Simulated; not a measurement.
# Symmetry broken, then relaxed in TaRu

Level of theory: DFT PBEsol, scalar-relativistic, plane waves, PAW. Cutoff 420 eV, Γ-centred 12×12×10 k-points, Gaussian smearing of 0.15 eV. Spin–orbit coupling is left out, which can shift energies with elements as heavy as these. No spin polarisation. Energies are free energies at this smearing, counted from the undisturbed cell; pressure is positive in compression.

Zero of the scan (relaxed at this level; it needn't be the usual structure):

```xyz
2
Lattice="2.1377 -2.1382 0.0000 2.1377 2.1382 0.0000 0.0000 0.0000 3.3900" Properties=species:S:1:pos:R:3 pbc="T T T"
Ta    2.1377    0.0000    1.6950
Ru    0.0000    0.0000    0.0000
```

The atoms are displaced (Å, in the unstrained cell):

| atom | ux | uy | uz |
| --- | --- | --- | --- |
| Ta1 | 0.003 | 0.012 | -0.007 |
| Ru2 | -0.003 | -0.012 | 0.007 |

The cell is strained by (0.0228, -0.0290, 0.0062, -0.0496, -0.0565, 0.1337) (xx, yy, zz, yz, xz, xy; engineering shear). Cell and atoms are then relaxed.

**Question.** Does the relaxation return to the undisturbed structure?

**Answer.** Yes (up to a choice of domain or origin): same space group and volume, and an energy -0.1 meV/atom from it. The disturbance itself cost 129.6 meV/atom. The final space group reads P4/mmm (tolerance 0.05 Å) and the volume changes by -0.02 %.

Final structure:

```
Ta Ru
1.0
     2.14090   -2.14093    0.00003
     2.14097    2.14094    0.00023
    -0.00020   -0.00019    3.37998
Ta Ru
1 1
Direct
  0.50000 0.50000 0.50000
  0.00000 0.00000 0.00000
```

The relaxation, step by step (energy from the first step; small jumps at an unchanged geometry come where the plane waves are selected anew for the new cell):

```
step  ΔE (meV/atom) largest force component (eV/Å) pressure (GPa)
   1            0.0                           0.134            4.46
   2         -100.4                           0.046           -1.66
   3         -123.9                           0.016            4.67
   4         -128.5                           0.011           -0.18
   5         -129.2                           0.001            0.09
   6         -129.2                           0.000           -0.01
   7         -129.7                           0.000            0.05
   8         -129.7                           0.000            0.00
   9         -129.7                           0.000            0.00
```

Wall time of the runs with 2 atoms in the input, where recorded: PBEsol single point (2 runs), 10 to 33 s each; PBEsol cell relaxation, 6.2 min. They ran on one thread of Arm Neoverse V1. Launch command: `dft run input.yaml --threads 1 --pin off --max-ram 2560MiB --backend cpu --events-out ev --progress --plain --runs-dir out`. Each time covers all that its run computed. The hosts were shared with other jobs. The program was a development build.
